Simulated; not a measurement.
Crystal: NaGdS2.

```xyz
4
Lattice="2.0069 1.1587 6.6260 -2.0069 1.1587 6.6260 0.0000 -2.3174 6.6260" Properties=species:S:1:pos:R:3 pbc="T T T"
Gd    0.0000    0.0000    9.9390
S     0.0000    0.0000   15.0413
S     0.0000    0.0000    4.8367
Na    0.0000    0.0000    0.0000
```

Base run:

- Program: an electronic-structure code
- Functional: PBE0
- Potentials or basis: built-in PAW
- Cutoff: 420 eV (not typed: the program's choice for these potentials)
- k mesh: 6 × 6 × 6
- Occupations: fermi-dirac, width 0.05 eV
- Spin: collinear spin, ferromagnetic start
- Starting moments: [7.0, 0.0, 0.0, 0.0] μB

Its results: band gap on the k mesh 3.57 eV, indirect (least direct gap 4.46 eV); pressure 0.4 GPa; net moment 7.00 μB per cell; site moments Gd +6.98; S -0.03; Na -0.00 μB.

The run is repeated on the same cell with these changes: functional from PBE0 to HSE06. What comes out?

Band gap on the k mesh 2.87 eV, indirect (least direct gap 3.75 eV); pressure 0.4 GPa; net moment 7.00 μB per cell; site moments Gd +6.99; S -0.03; Na -0.00 μB.

Caveats: the magnetic or orbital state may not be the lowest; spin-orbit coupling is left out, which moves the levels of the heavy elements; a cell with one magnetic atom can't hold antiferromagnetic order, which such compounds often take; the PAW data sets come from PBE, with cores solved anew for the run's functional, which leaves a small shift of forces and pressure; the thresholds are loose for stress.

Wall times with 4 atoms in the input: HSE06 band structure, 4.9 min; PBE0 band structure, 4.9 min. They ran on one NVIDIA H100 GPU, with 2 threads of AMD EPYC 7R13 (Zen 3). Each time covers all that its run computed. The hosts were shared with other jobs. The program was a development build.
